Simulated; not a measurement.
# Point defect: Be on a Ga site in GaN

Level of theory: DFT PBE, scalar-relativistic, plane waves, PAW. Settings: 420 eV cutoff, 3×3×3 k-mesh, Gaussian smearing of 0.01 eV, collinear spin in charge 0 alone.

Host crystal, relaxed:

```cif
data_structure
_symmetry_space_group_name_H-M 'P 1'
_symmetry_Int_Tables_number 1
_cell_length_a 3.2184
_cell_length_b 3.2184
_cell_length_c 5.2432
_cell_angle_alpha 90.000
_cell_angle_beta 90.000
_cell_angle_gamma 120.000
_cell_volume 47.03
loop_
_atom_site_label
_atom_site_type_symbol
_atom_site_fract_x
_atom_site_fract_y
_atom_site_fract_z
_atom_site_occupancy
Ga1 Ga 0.66667 0.33333 0.49913 1
Ga2 Ga 0.33333 0.66667 0.99913 1
N1 N 0.66667 0.33333 0.87587 1
N2 N 0.33333 0.66667 0.37587 1
```

Supercell of 16 atoms, rows in host cell vectors: 0 0 -1; 0 -2 0; -2 0 0. Atoms relax at the host's cell from a start displaced at random by 0.06 Å near the defect, so other minima may exist. The cell is small, so energies carry finite-size errors of tenths of an eV. The host's Kohn–Sham gap is 1.71 eV.

Starting moments were lost in some runs.

Defect: Be on a Ga site at (0.667, 0.333, 0.499) of the host cell, charge -1.

Problem. Give the relaxed supercell.

Solution.
```
CELL_PARAMETERS angstrom
0.00000 0.00000 -5.24317
3.21837 -5.57438 0.00000
-6.43674 0.00000 0.00000
ATOMIC_POSITIONS crystal
Be 0.49828 0.33496 0.16540
Ga 0.50430 0.83698 0.16944
Ga 0.50430 0.33093 0.66339
Ga 0.50430 0.83697 0.66339
Ga 0.99833 0.17311 0.32725
Ga 0.99833 0.65866 0.32725
Ga 0.99832 0.17311 0.84170
Ga 0.00188 0.66829 0.83207
N 0.14943 0.33496 0.16540
N 0.12264 0.83556 0.16660
N 0.12263 0.33376 0.66480
N 0.12263 0.83556 0.66480
N 0.61828 0.17714 0.32323
N 0.61827 0.65060 0.32323
N 0.61827 0.17714 0.84976
N 0.62403 0.66829 0.83207
```
Around the defect: 1 N at 1.83 Å, 3 N at 1.87 Å. The run ended with a moment of 0.00 μB (no spin polarisation).

Cost: 3 runs of about 15 core-minutes in all, on Arm Neoverse N1 (shared hosts).